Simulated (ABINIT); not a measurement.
# FeGe2 (I4/mcm) in ABINIT: reference runs

Reference runs on FeGe2: the cell as given.

Program: ABINIT 10.8.3 (patched build). These are calculated values, not measurements. Logs are shortened: lines on timing, memory, paths and dates and some standing lists are left out, and cuts for length are marked. The log counts tension as positive stress, the text compression.

## (1) The crystal as given

The structure is tetragonal, space group I4/mcm (No. 140). Conventional cell: a = 5.919 Å, b = 5.919 Å, c = 4.903 Å, α = 90.00°, β = 90.00°, γ = 90.00°. Ge (site symmetry m2m) has 4 Fe at 2.55 Å and 3 Ge at 2.59 to 2.92 Å as nearest neighbours. Fe (site symmetry 422) has 2 Fe at 2.45 Å and 8 Ge at 2.55 Å as nearest neighbours.

The cell is a database's computed one.

## (2) Single point, PBE, collinear spin, ferromagnetic start

Contents of run.abi:

```
# Pseudopotentials
pp_dirpath "./"
pseudos "Ge.GGA_PBE-JTH.xml, Fe.GGA_PBE-JTH.xml"

# Structure
structure "poscar:POSCAR"
natom 6

# Plane-wave basis
ecut 26.0
pawecutdg 48.0
pawxcdev 0

# k points
kptopt 1
ngkpt 7 7 7
nshiftk 1
shiftk 0.0 0.0 0.0

# Exchange and correlation
ixc 11

# Bands and occupations
nband 55
occopt 3
tsmear 0.00183747

# Spin
nsppol 2
spinat
     0.0000000000     0.0000000000     0.0000000000
     0.0000000000     0.0000000000     0.0000000000
     0.0000000000     0.0000000000     0.0000000000
     0.0000000000     0.0000000000     0.0000000000
     0.0000000000     0.0000000000     3.0000000000
     0.0000000000     0.0000000000     3.0000000000

# SCF cycle
nstep 100
tolvrs 1.0e-9

# Output
iomode 3
prtwf 0
prteig 0
prtebands 0
prtden 1
prtvha 1
prtvclmb 1
prtpot 1
```

Contents of POSCAR:

```
FeGe2
1.0
   -2.9595565636      2.9595565636      2.4514030100
    2.9595565636     -2.9595565636      2.4514030100
    2.9595565636      2.9595565636     -2.4514030100
Ge Fe
4 2
Direct
    0.8451073900      0.3451073900      0.1902147800  Ge
    0.6548926100      0.8451073900      0.5000000000  Ge
    0.3451073900      0.1548926100      0.5000000000  Ge
    0.1548926100      0.6548926100      0.8097852200  Ge
    0.2500000000      0.2500000000      0.0000000000  Fe
    0.7500000000      0.7500000000      0.0000000000  Fe
```

Potentials or basis: JTH PAW PBE v2.0.

On the command line:

```bash
$ mpirun --bind-to none -np 4 abinit run.abi > log 2>&1
```

run.abo:

```text
.Version 10.8.3 of ABINIT
 Symmetries : space group I4/m c m (#140); Bravais tI (body-center tetrag.)
================================================================================
 Values of the parameters that define the memory need of the present run
     intxc =       0    ionmov =       0      iscf =      17    lmnmax =      18
     lnmax =       6     mgfft =      45  mpssoang =       3    mqgrid =    3001
     natom =       6  nloc_mem =       2    nspden =       2   nspinor =       1
    nsppol =       2      nsym =      16    n1xccc =       1    ntypat =       2
    occopt =       3   xclevel =       2
       mpw =        3698          nfft =       91125          nkpt =          40
Pmy_natom=         2
 PAW method is used; the additional fine FFT grid is defined by:
   mgfftf=        60    nfftf =    216000
================================================================================
================================================================================

--------------------------------------------------------------------------------
------------- Echo of variables that govern the present computation ------------
--------------------------------------------------------------------------------
 -outvars: echo values of preprocessed input variables --------
            acell      1.0000000000E+00  1.0000000000E+00  1.0000000000E+00 Bohr
              amu      7.26100000E+01  5.58470000E+01
             ecut      2.60000000E+01 Hartree
              ixc          11
         kptrlatt        7    0    0      0    7    0      0    0    7
          kptrlen      6.41627841E+01
            natom           6
            nband          55
            ngfft          45      45      45
          ngfftdg          60      60      60
             nkpt          40
           nspden           2
           nsppol           2
            nstep         100
             nsym          16
           ntypat           2
           occopt           3
        pawecutdg      4.80000000E+01 Hartree
         pawxcdev           0
        prtebands           0
           prteig           0
           prtpot           1
         prtvclmb           1
           prtvha           1
            prtwf           0
            rprim     -5.5927513593E+00  5.5927513593E+00  4.6324803131E+00
                       5.5927513593E+00 -5.5927513593E+00  4.6324803131E+00
                       5.5927513593E+00  5.5927513593E+00 -4.6324803131E+00
          spgroup         140
           spinat      0.0000000000E+00  0.0000000000E+00  0.0000000000E+00
                       0.0000000000E+00  0.0000000000E+00  0.0000000000E+00
                       0.0000000000E+00  0.0000000000E+00  0.0000000000E+00
                       0.0000000000E+00  0.0000000000E+00  0.0000000000E+00
                       0.0000000000E+00  0.0000000000E+00  3.0000000000E+00
                       0.0000000000E+00  0.0000000000E+00  3.0000000000E+00
           tolvrs      1.00000000E-09
           tsmear      1.83747000E-03 Hartree
            typat      1  1  1  1  2  2
           useylm           1
           xangst     -9.1682688116E-01  2.0427296824E+00  2.4514030100E+00
                       2.0427296824E+00  9.1682688116E-01  2.4514030100E+00
                       9.1682688116E-01  2.0427296824E+00  0.0000000000E+00
                       3.8763834448E+00  9.1682688116E-01  1.1821617486E-16
                       6.4910806745E-17 -2.8664087912E-17  1.2257015050E+00
                       2.4151986757E-16 -1.3277971107E-16  3.6771045150E+00
            xcart     -1.7325517103E+00  3.8601996491E+00  4.6324803131E+00
                       3.8601996491E+00  1.7325517103E+00  4.6324803131E+00
                       1.7325517103E+00  3.8601996491E+00  0.0000000000E+00
                       7.3253030696E+00  1.7325517103E+00  2.2339619414E-16
                       1.2266364736E-16 -5.4167275803E-17  2.3162401566E+00
                       4.5640640366E-16 -2.5091728899E-16  6.9487204697E+00
             xred      8.4510739000E-01  3.4510739000E-01  1.9021478000E-01
                       6.5489261000E-01  8.4510739000E-01  5.0000000000E-01
                       3.4510739000E-01  1.5489261000E-01  5.0000000000E-01
                       1.5489261000E-01  6.5489261000E-01  8.0978522000E-01
                       2.5000000000E-01  2.5000000000E-01  6.1236739448E-18
                       7.5000000000E-01  7.5000000000E-01  1.8371021834E-17
            znucl       32.00000   26.00000

================================================================================

 chkinp: Checking input parameters for consistency.

================================================================================
== DATASET  1 ==================================================================

--- !DatasetInfo
iteration_state: {dtset: 1, }
dimensions: {natom: 6, nkpt: 40, mband: 55, nsppol: 2, nspinor: 1, nspden: 2, mpw: 3698, }
cutoff_energies: {ecut:  26.0, pawecutdg:  48.0, }
electrons: {nelect:   8.80000000E+01, charge:   0.00000000E+00, occopt:   3.00000000E+00, tsmear:   1.83747000E-03, }
[... 159 lines left out ...]
    2      2.04272968244273     0.91682688115727     2.45140301000000
    3      0.91682688115727     2.04272968244273     0.00000000000000
    4      3.87638344475727     0.91682688115727     0.00000000000000
    5      0.00000000000000    -0.00000000000000     1.22570150500000
    6      0.00000000000000    -0.00000000000000     3.67710451500000

 cartesian forces (hartree/bohr) at end:
    1     -0.00139743039115    -0.00139743039115    -0.00000000000000
    2     -0.00139743039115     0.00139743039115    -0.00000000000000
    3      0.00139743039115    -0.00139743039115     0.00000000000000
    4      0.00139743039115     0.00139743039115     0.00000000000000
    5     -0.00000000000000    -0.00000000000000    -0.00000000000000
    6     -0.00000000000000    -0.00000000000000    -0.00000000000000
 frms,max,avg= 9.3162026E-04 1.3974304E-03   0.000E+00  0.000E+00  0.000E+00 h/b

 cartesian forces (eV/Angstrom) at end:
    1     -0.07185875991582    -0.07185875991582    -0.00000000000000
    2     -0.07185875991582     0.07185875991582    -0.00000000000000
    3      0.07185875991582    -0.07185875991582     0.00000000000000
    4      0.07185875991582     0.07185875991582     0.00000000000000
    5     -0.00000000000000    -0.00000000000000    -0.00000000000000
    6     -0.00000000000000    -0.00000000000000    -0.00000000000000
 frms,max,avg= 4.7905840E-02 7.1858760E-02   0.000E+00  0.000E+00  0.000E+00 e/A
 length scales=  1.000000000000  1.000000000000  1.000000000000 bohr
              =  0.529177210544  0.529177210544  0.529177210544 angstroms
 Fermi (or HOMO) energy (hartree) =   0.40301   Average Vxc (hartree)=  -0.42786
 Magnetization (Bohr magneton)=  2.45537344E+00
 Total spin up =  4.52276867E+01   Total spin down =  4.27723133E+01
 Eigenvalues (hartree) for nkpt=  40  k points, SPIN UP:
 kpt#   1, nband= 55, wtk=  0.00292, kpt=  0.0000  0.0000  0.0000 (reduced coord)
  -2.82101   -2.81968   -1.58833   -1.57753   -1.56970   -1.56970   -1.56852   -1.56852
  -0.50670   -0.50614   -0.50595   -0.50536   -0.50484   -0.50484   -0.50470   -0.50470
  -0.50367   -0.50312   -0.50283   -0.50283   -0.50280   -0.50214   -0.50193   -0.50193
  -0.50169   -0.50033   -0.50033   -0.50033   -0.09452    0.12937    0.16540    0.16540
   0.24605    0.24605    0.25557    0.25704    0.27939    0.30326    0.31354    0.31354
   0.32040    0.33177    0.34770    0.35742    0.36124    0.36124    0.40636    0.40636
   0.41717    0.41997    0.56426    0.59821    0.59830    0.59830    0.65594
      occupation numbers for kpt#   1
   1.00000    1.00000    1.00000    1.00000    1.00000    1.00000    1.00000    1.00000
   1.00000    1.00000    1.00000    1.00000    1.00000    1.00000    1.00000    1.00000
   1.00000    1.00000    1.00000    1.00000    1.00000    1.00000    1.00000    1.00000
   1.00000    1.00000    1.00000    1.00000    1.00000    1.00000    1.00000    1.00000
   1.00000    1.00000    1.00000    1.00000    1.00000    1.00000    1.00000    1.00000
   1.00000    1.00000    1.00000    1.00000    1.00000    1.00000    0.13886    0.13886
   0.00045    0.00010    0.00000    0.00000    0.00000    0.00000    0.00000
 prteigrs : prtvol=0 or 1, do not print more k-points.

 Eigenvalues (hartree) for nkpt=  40  k points, SPIN DOWN:
 kpt#   1, nband= 55, wtk=  0.00292, kpt=  0.0000  0.0000  0.0000 (reduced coord)
  -2.76344   -2.76205   -1.52371   -1.51813   -1.51813   -1.51689   -1.51689   -1.51211
  -0.50691   -0.50637   -0.50615   -0.50564   -0.50519   -0.50519   -0.50490   -0.50490
  -0.50417   -0.50360   -0.50311   -0.50311   -0.50298   -0.50242   -0.50223   -0.50223
  -0.50212   -0.50081   -0.50081   -0.50074   -0.09601    0.13052    0.17225    0.17225
   0.25335    0.25335    0.25806    0.26701    0.28937    0.31299    0.31299    0.32837
   0.33200    0.33599    0.38387    0.38884    0.42970    0.42970    0.44269    0.44989
   0.44989    0.45664    0.58337    0.59900    0.59900    0.60892    0.66699
      occupation numbers for kpt#   1
   1.00000    1.00000    1.00000    1.00000    1.00000    1.00000    1.00000    1.00000
   1.00000    1.00000    1.00000    1.00000    1.00000    1.00000    1.00000    1.00000
   1.00000    1.00000    1.00000    1.00000    1.00000    1.00000    1.00000    1.00000
   1.00000    1.00000    1.00000    1.00000    1.00000    1.00000    1.00000    1.00000
   1.00000    1.00000    1.00000    1.00000    1.00000    1.00000    1.00000    1.00000
   1.00000    1.00000    0.99997    0.99955    0.00000    0.00000    0.00000    0.00000
   0.00000    0.00000    0.00000    0.00000    0.00000    0.00000    0.00000
 prteigrs : prtvol=0 or 1, do not print more k-points.

--- !EnergyTerms
iteration_state     : {dtset: 1, }
comment             : Components of total free energy in Hartree
kinetic             :  5.09294390670464E+01
hartree             :  1.18778827836002E+02
xc                  : -1.62113397369196E+01
Ewald energy        : -4.00230411372293E+02
psp_core            :  2.17439798938613E+01
local_psp           : -3.74147190542027E+02
PAW spherical_terms : -3.20781752177158E+01
internal            : -6.31214870072046E+02
'-kT*entropy'       : -8.13794213194907E-04
total_energy        : -6.31215683866260E+02
total_energy_eV     : -1.71762537782058E+04
...

--- !EnergyTermsDC
iteration_state     : {dtset: 1, }
comment             : '"Double-counting" decomposition of free energy'
band_energy         : -4.19069860141284E+01
Ewald energy        : -4.00230411372293E+02
psp_core            :  2.17439798938613E+01
xc_dc               : -1.14252757640390E+02
PAW spherical_terms : -9.65686954235933E+01
internal            : -6.31214870556544E+02
'-kT*entropy'       : -8.13794213194907E-04
total_energy_dc     : -6.31215684350758E+02
total_energy_dc_eV  : -1.71762537913897E+04
...

--- !EnergyTermsWithPAWCore
iteration_state     : {dtset: 1, }
comment             : 'Components of total free energy, including PAW core contributions'
Total energy        : -1.09415747740984E+04
Total energy DC     : -1.09415747745829E+04
Total energy (eV)   : -2.97735417317274E+05
Total energy DC (eV): -2.97735417330457E+05
...

 Cartesian components of stress tensor (hartree/bohr^3)
  sigma(1 1)= -1.06029949E-05  sigma(3 2)=  0.00000000E+00
  sigma(2 2)= -1.06029949E-05  sigma(3 1)=  0.00000000E+00
  sigma(3 3)= -7.15136888E-05  sigma(2 1)=  0.00000000E+00

-Cartesian components of stress tensor (GPa)         [Pressure=  9.0930E-01 GPa]
- sigma(1 1)= -3.11950880E-01  sigma(3 2)=  0.00000000E+00
- sigma(2 2)= -3.11950880E-01  sigma(3 1)=  0.00000000E+00
- sigma(3 3)= -2.10400537E+00  sigma(2 1)=  0.00000000E+00

== END DATASET(S) ==============================================================
================================================================================

 -outvars: echo values of variables after computation  --------
            acell      1.0000000000E+00  1.0000000000E+00  1.0000000000E+00 Bohr
           etotal     -6.3121568435E+02
            fcart     -1.3974303911E-03 -1.3974303911E-03 -4.2419848347E-20
                      -1.3974303911E-03  1.3974303911E-03 -8.4376795389E-20
                       1.3974303911E-03 -1.3974303911E-03  8.2627086494E-20
                       1.3974303911E-03  1.3974303911E-03  4.5919266136E-20
                      -7.2280144833E-20 -7.2280144832E-20 -8.7485444679E-22
                      -7.2280144832E-20 -7.2280144833E-20 -8.7485444679E-22
            rprim     -5.5927513593E+00  5.5927513593E+00  4.6324803131E+00
                       5.5927513593E+00 -5.5927513593E+00  4.6324803131E+00
                       5.5927513593E+00  5.5927513593E+00 -4.6324803131E+00
           strten     -1.0602994900E-05 -1.0602994900E-05 -7.1513688846E-05
                       0.0000000000E+00  0.0000000000E+00  0.0000000000E+00
           xangst     -9.1682688116E-01  2.0427296824E+00  2.4514030100E+00
                       2.0427296824E+00  9.1682688116E-01  2.4514030100E+00
                       9.1682688116E-01  2.0427296824E+00  0.0000000000E+00
                       3.8763834448E+00  9.1682688116E-01  1.1821617486E-16
                       6.4910806745E-17 -2.8664087912E-17  1.2257015050E+00
                       2.4151986757E-16 -1.3277971107E-16  3.6771045150E+00
             xred      8.4510739000E-01  3.4510739000E-01  1.9021478000E-01
                       6.5489261000E-01  8.4510739000E-01  5.0000000000E-01
                       3.4510739000E-01  1.5489261000E-01  5.0000000000E-01
                       1.5489261000E-01  6.5489261000E-01  8.0978522000E-01
                       2.5000000000E-01  2.5000000000E-01  6.1236739448E-18
                       7.5000000000E-01  7.5000000000E-01  1.8371021834E-17
 Calculation completed.
```

Run time: 8.1 min. Hardware: 4 MPI ranks of Arm Neoverse V1, shared host; peak memory 1.2 GiB.

Results:

```yaml
Free_energy: -17176.2538 eV
Pressure: 0.9 GPa
Largest_force: 0.102 eV/Å
Band_gap_on_the_k_mesh: none (metal or under the smearing width)
Net_moment: 2.46 μB per cell
Site_moments: Ge -0.05; Fe +1.36 μB
Valence_electrons_inside_the_program's_atomic_spheres: Ge 12.32; Fe 14.50
```

Forces in eV/Å, atoms in the order of the input:
```
Ge  -0.072 -0.072  0.000
Ge  -0.072  0.072  0.000
Ge   0.072 -0.072  0.000
Ge   0.072  0.072  0.000
Fe   0.000  0.000  0.000
Fe   0.000  0.000  0.000
```

Stress tensor (GPa, compression positive):
```
0.31 0.00 0.00
0.00 0.31 0.00
0.00 0.00 2.10
```

Levels at points of the mesh, in eV from the Fermi level:
Spin up:
| k point | band 41 | band 42 | band 43 | band 44 | band 45 | band 46 | band 47 | band 48 | band 49 | band 50 |
| --- | --- | --- | --- | --- | --- | --- | --- | --- | --- | --- |
| (0.00, 0.00, 0.00) | -2.25 | -1.94 | -1.51 | -1.24 | -1.14 | -1.14 | 0.09 | 0.09 | 0.39 | 0.46 |
Spin down:
| k point | band 40 | band 41 | band 42 | band 43 | band 44 | band 45 | band 46 | band 47 |
| --- | --- | --- | --- | --- | --- | --- | --- | --- |
| (0.00, 0.00, 0.00) | -2.03 | -1.93 | -1.82 | -0.52 | -0.39 | 0.73 | 0.73 | 1.08 |

## (3) Single point, PBE, collinear spin, ferromagnetic start

Contents of run.py:

```python
import json, os
import numpy as np
from ase.units import GPa
from ase.calculators.abinit import Abinit, AbinitProfile
from ase.io import read

atoms = read('FeGe2.cif')
atoms.set_initial_magnetic_moments([0.0, 0.0, 0.0, 0.0, 3.0, 3.0])

profile = AbinitProfile(command='mpirun --bind-to none -np 4 abinit', pp_paths=[os.path.abspath('pseudos')])
params = dict(
    pps='pawxml', xc='PBE',
    ecut=707.496,
    pawecutdg=1306.1465,
    pawxcdev=0,
    kptopt=1,
    ngkpt=[7, 7, 7],
    nshiftk=1,
    shiftk=[0.0, 0.0, 0.0],
    ixc=11,
    nband=55,
    occopt=3,
    tsmear=0.05,
    nstep=100,
    tolvrs=1e-09,
    prtwf=0,
    prtden=0,
)

atoms.calc = Abinit(profile=profile, directory='run', **params)
energy = atoms.get_potential_energy()
forces = atoms.get_forces()
stress = atoms.get_stress()
print(f'energy {energy:.6f} eV')
print('forces (eV/A)')
print(np.round(forces, 5))
print('stress (GPa, Voigt, tension positive)', np.round(stress / GPa, 4))
json.dump(dict(energy=energy, forces=forces.tolist(), stress=stress.tolist(), cell=atoms.cell.tolist(), frac=atoms.get_scaled_positions(wrap=False).tolist()), open('results.json', 'w'))
```

Contents of FeGe2.cif:

```cif
data_FeGe2
_cell_length_a 4.85049759
_cell_length_b 4.85049759
_cell_length_c 4.85049759
_cell_angle_alpha 104.79854130
_cell_angle_beta 104.79854130
_cell_angle_gamma 119.28523554
_space_group_name_H-M_alt 'P1'
_space_group_name_Hall 'P 1'
_space_group_IT_number 1
loop_
_space_group_symop_operation_xyz
'x,y,z'
loop_
_atom_site_label
_atom_site_type_symbol
_atom_site_symmetry_multiplicity
_atom_site_Wyckoff_symbol
_atom_site_fract_x
_atom_site_fract_y
_atom_site_fract_z
_atom_site_occupancy
Ge1 Ge 1 a 0.8451073900 0.3451073900 0.1902147800 1
Ge2 Ge 1 a 0.6548926100 0.8451073900 0.5000000000 1
Ge3 Ge 1 a 0.3451073900 0.1548926100 0.5000000000 1
Ge4 Ge 1 a 0.1548926100 0.6548926100 0.8097852200 1
Fe1 Fe 1 a 0.2500000000 0.2500000000 0.0000000000 1
Fe2 Fe 1 a 0.7500000000 0.7500000000 0.0000000000 1
```

Potentials or basis: JTH PAW PBE v2.0.

On the command line:

```bash
$ python run.py
```

It took 8 min on 4 threads of Arm Neoverse V1, shared host; peak memory 1.2 GiB.

It converged, with:

| Quantity | Value |
| --- | --- |
| Free energy | -17176.2538 eV |
| Pressure | 0.9 GPa |
| Largest force | 0.102 eV/Å |
| Band gap on the k mesh | none (metal or under the smearing width) |
| Net moment | 2.46 μB per cell |
| Site moments | Ge -0.05; Fe +1.36 μB |
| Valence electrons inside the program's atomic spheres | Ge 12.32; Fe 14.50 |

Forces in eV/Å, atoms in the order of the input:
```
Ge   0.000  0.000 -0.102
Ge   0.088 -0.051  0.000
Ge  -0.088  0.051  0.000
Ge   0.000  0.000  0.102
Fe   0.000  0.000  0.000
Fe   0.000  0.000  0.000
```

Stress tensor (GPa, compression positive):
```
0.77 0.78 0.00
0.78 1.65 0.00
0.00 0.00 0.31
```

Levels at points of the mesh, in eV from the Fermi level:
Spin up:
```tsv
k point	band 43	band 44	band 45	band 46	band 47	band 48
(0.00, 0.00, 0.00)	-1.51	-1.24	-1.14	-1.14	0.09	0.09
```
Spin down:
| k point | band 39 | band 40 | band 41 | band 42 | band 43 | band 44 | band 45 | band 46 | band 47 | band 48 |
| --- | --- | --- | --- | --- | --- | --- | --- | --- | --- | --- |
| (0.00, 0.00, 0.00) | -2.45 | -2.03 | -1.93 | -1.82 | -0.52 | -0.39 | 0.73 | 0.73 | 1.08 | 1.28 |
